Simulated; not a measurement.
The system is TiO2.

```
Ti O
1.0
     1.49733    0.86448    6.98154
    -1.49733    0.86448    6.98154
     0.00000   -1.72897    6.98154
Ti O
1 2
Direct
  0.00000 0.00000 0.00000
  0.37953 0.37953 0.37953
  0.62047 0.62047 0.62047
```

Measurements of this composition are mostly on another form, of space group No. 141.

Base run:

```yaml
Program: an electronic-structure code
Functional: LDA
Potentials_or_basis: all-electron LAPW, scalar-relativistic
Cutoff: 364 eV (chosen from the basis error)
Basis_error_allowed: 0.002 eV/atom
k_mesh: 10 × 10 × 10
Occupations: fermi-dirac, width 0.05 eV
Spin: no spin polarisation
```

Its results: band gap on the k mesh 2.62 eV, indirect (least direct gap 2.79 eV); pressure -7.5 GPa; largest force 0.819 eV/Å.

Question: After a change of settings the same cell gave: band gap on the k mesh 3.06 eV, indirect (least direct gap 3.26 eV); pressure -3.4 GPa; largest force 0.448 eV/Å. Which change was it?
A. functional from LDA to PBE
B. functional from LDA to PBEsol
C. functional from LDA to r2SCAN

Answer: C.

r2SCAN gives the wider gap, since meta-GGAs in the generalised Kohn-Sham scheme recover part of the derivative discontinuity.

Wall time of the runs with 3 atoms in the input: LDA band structure, 84 s; r2SCAN band structure, 85 s; PBE band structure, 90 s; PBEsol band structure, 96 s. They ran on 2 threads of Intel Xeon at 2.5 GHz (Skylake/Cascade Lake). The times give a sense of scale, and aren't a controlled comparison. The hosts were shared, so the times are rough. The program was a development build.
